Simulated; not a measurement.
# YRh: a vibration from a frozen displacement

These are results of DFT r2SCAN, scalar-relativistic, plane waves, PAW, not measurements. Cutoff 500 eV, Γ-centred 14×14×14 k-points, Gaussian smearing of 0.15 eV. No spin polarisation. Energies are free energies at this smearing, counted from the undisturbed cell; pressure is positive in compression.

The starting cell (as given, not relaxed at this level; it stands at 1.0 GPa, and it needn't be the usual structure):

```
Y Rh
1.0
     3.40700    0.00000    0.00000
     0.00000    3.40700    0.00000
     0.00000    0.00000    3.40700
Y Rh
1 1
Direct
  0.50000 0.50000 0.50000
  0.00000 0.00000 0.00000
```

Every Y atom is moved by x along the Cartesian unit vector (0.707, -0.707, 0.000); the cell and all other atoms stay fixed. The cell's volume is 39.55 Å³; the moved atoms weigh 88.906 u together and the others 102.906 u. Some rows repeat others by symmetry and weren't run.

| x (Å) | ΔE (meV/cell) | total force on the moved atoms along the move (eV/Å) | pressure (GPa) |
| --- | --- | --- | --- |
| -0.2000 | 78.12 | 0.7992 | 2.0606 |
| -0.1750 | 59.48 | 0.6921 | 1.7986 |
| -0.1500 | 43.49 | 0.5877 | 1.5730 |
| -0.1250 | 30.07 | 0.4858 | 1.3834 |
| -0.1000 | 19.18 | 0.3859 | 1.2286 |
| -0.0750 | 10.76 | 0.2879 | 1.1098 |
| -0.0500 | 4.77 | 0.1912 | 1.0248 |
| -0.0250 | 1.19 | 0.0953 | 0.9738 |
| 0.0000 | 0.00 | 0.0000 | 0.9564 |
| 0.0250 | 1.19 | -0.0953 | 0.9738 |
| 0.0500 | 4.77 | -0.1912 | 1.0248 |
| 0.0750 | 10.76 | -0.2879 | 1.1098 |
| 0.1000 | 19.18 | -0.3859 | 1.2286 |
| 0.1250 | 30.07 | -0.4858 | 1.3834 |
| 0.1500 | 43.49 | -0.5877 | 1.5730 |
| 0.1750 | 59.48 | -0.6921 | 1.7986 |
| 0.2000 | 78.12 | -0.7992 | 2.0606 |

**Question.** What frequency belongs to this motion?

**Answer.** The force constant is k = −dF/dx = 3.813 eV/Å², from the parabola through x = -0.0250, 0 and 0.0250. In every cell the moved atoms swing against the rest, so the mass is μ = m₁m₂/(m₁ + m₂) = 47.697 u, and ν̃ = 521.5 cm⁻¹ × √(|k|/μ) = 147 cm⁻¹. To first order in x, and within 1 %, the force on every atom lies along the move and, within each of the two groups, in proportion to the atom's mass, so this is itself a mode at the zone centre of this cell.

**Question.** How far does the harmonic law reach?

**Answer.** At x = -0.200 Å, kx²/2 = 76.25 meV against the computed 78.12 meV (+2.4 %): the well is still close to harmonic there.

**Question.** The pressure changes with x². What does that say about the frequency under compression?

**Answer.** With E = k(V)x²/2, k ∝ V^(−2γ) and x scaling with the cell as V^(1/3), P − P0 = −∂E/∂V = (2γ − 2/3) ΔE/V. At x = 0.0500 Å, V(P − P0) = 39.55 × 0.06834 / 160.2 eV = 16.87 meV and ΔE = 4.77 meV, so γ = 1/3 + V(P − P0)/(2ΔE) = 2.10. This is the Grüneisen parameter of the motion under uniform scaling of the cell: shrinking the cell evenly by 1 % in volume raises the frequency by about 2.10 %.

In a metal these slopes depend on the k mesh and the smearing.

Timing: 9 of the runs behind this (r2SCAN single point; inputs of 2 atoms) took 15 s to 1.9 min of wall time each (median 81 s), on one thread of Arm Neoverse V1. Launch command: `dft run input.yaml --threads 1 --pin off --max-ram 2560MiB --backend cpu --events-out ev --progress --plain --runs-dir out`. The hosts were shared with other jobs. The program was a development build.
